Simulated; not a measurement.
Charge transition levels of the Zr on the Si site in SiC, term by term

These are results of an electronic-structure code, DFT PBE, scalar-relativistic, plane waves, PAW, not measurements. Settings: 420 eV cutoff, 2×2×2 k-mesh, shifted by half a step, Gaussian smearing of 0.01 eV, collinear spin in charge +1, -1 alone.

Host crystal, relaxed:

```xyz
4
Lattice="3.0919 0.0000 0.0000 -1.5460 2.6777 0.0000 0.0000 0.0000 5.0743" Properties=species:S:1:pos:R:3 pbc="T T T"
Si    0.0000    1.7851    2.5350
Si    1.5460    0.8926    5.0722
C     0.0000    1.7851    4.4421
C     1.5460    0.8926    1.9050
```

The Zr on the Si site was set at (0.333, 0.667, 0.500) of the host cell, in a supercell of 36 sites (378 Å³), relaxed at fixed cell in each charge q, from a start with the atoms near it displaced at random. The host's Kohn–Sham gap is 2.31 eV and its static dielectric constant 10.6 (mean). For each charge: the supercell's free energy over the neutral one with q electrons exchanged at the valence band top, F(q) − F(0) + qE_v; the image-charge term; and the term that aligns the potential far from the defect with the host's.

```json
{"q": "+1", "F(q) − F(0) + qE_v (eV)": "-0.298", "image charge (eV)": "0.268", "alignment (eV)": "0.362"}
{"q": "0", "F(q) − F(0) + qE_v (eV)": "0.000", "image charge (eV)": "0.000", "alignment (eV)": "0.000"}
{"q": "-1", "F(q) − F(0) + qE_v (eV)": "3.054", "image charge (eV)": "0.268", "alignment (eV)": "-0.535"}
```

Q: Add the terms and find the levels between neighbouring charges, ε(q/q′) = [A(q′) − A(q)]/(q − q′), with and without the two corrections.

A: A(q): 0.332 eV for +1, 0.000 eV for 0, 2.786 eV for -1.
```json
{"level": "(+1/0)", "corrected (eV over E_v)": "-0.33", "uncorrected (eV)": "0.30"}
{"level": "(0/-1)", "corrected (eV over E_v)": "2.79", "uncorrected (eV)": "3.05"}
```

As a check, a point charge in a simple cubic cell of this volume has q²αe²/(2εL) = 0.266 q² eV (e² = 14.40 eV Å, α = 2.837, L = 7.23 Å); the shape of the real cell and the anisotropy of ε can change it somewhat. The term grows as q², so it pushes donor levels down and acceptor levels up. The program doubts the alignment for q = +1, so levels beside it are uncertain by about that term.

Q: Which of these charges is lowest with the Fermi level at the valence band top, at mid-gap and at the conduction band bottom?

A: The line A(q) + qE_F that lies lowest gives the charge: 0 at E_F = 0.00 eV, 0 at E_F = 1.15 eV, 0 at E_F = 2.31 eV. (+1/0) and (0/-1) fall outside this Kohn–Sham gap, so the change of charge isn't reached within it; the real gap is usually wider and may hold a localised level, while a level that comes from a carrier in the host's bands only marks the band edge and moves with it. In charge +1, -1 the cell has partly filled levels, from a carrier spread over the host's bands, a defect level that the small cell broadens into a band, or a degenerate defect level, so the levels beside it are doubtful. In charge +1 the extra carrier may sit in the host's bands, sampled away from their edge; a term of -0.33 eV would put the level beside it at that edge (it also undoes corrections that don't apply to a spread carrier) and isn't included above. In charge -1 the extra carrier may sit in the host's bands, sampled away from their edge; a term of -0.47 eV would put the level beside it at that edge (it also undoes corrections that don't apply to a spread carrier) and isn't included above. Without the alignment that the program doubts, the level (+1/0) would lie at 0.03 eV, inside the gap, so these runs don't decide whether the defect changes charge there. Charges beyond those computed could lie lower near the band edges.

Q: The neutral defect forms at 2.04 eV with atoms taken from and returned to the elements. What are the formation energies at those three Fermi levels, and what share of sites would hold the defect at 1200 K with E_F at mid-gap, if the host still stood at that temperature?

A: E_f = E_f(0) + A(q) + qE_F = 2.04, 2.04, 2.04 eV. In the dilute limit the share is exp(−E_f/k_BT) = exp(−2.039/0.1034) = 2.7×10⁻⁹, leaving out degeneracy and vibrational entropy. Both elements stand at their elemental potentials, a limit that the host or competing compounds often put out of reach. The small cell and the narrow Kohn–Sham gap leave errors of tenths of an eV or more, which change the share by orders of magnitude.

Timing: 7 of the runs behind this (inputs of 2 to 36 atoms) took 1.4 s to 2.7 min of wall time each (median 11 s), on 1 to 4 threads of Arm Neoverse V1 (where recorded). For example: PBE single point, 4.4 s on 4 threads; PBE relaxation (3 runs), 43 s to 2.7 min each on 4 threads. Launch command of the longest: `dft run input.yaml --threads 4 --pin off --max-ram 10240MiB --backend cpu --events-out ev --progress --plain --runs-dir out`. Each time covers all that its run computed. Some machines were shared, so the times are rough. The program was a development build.
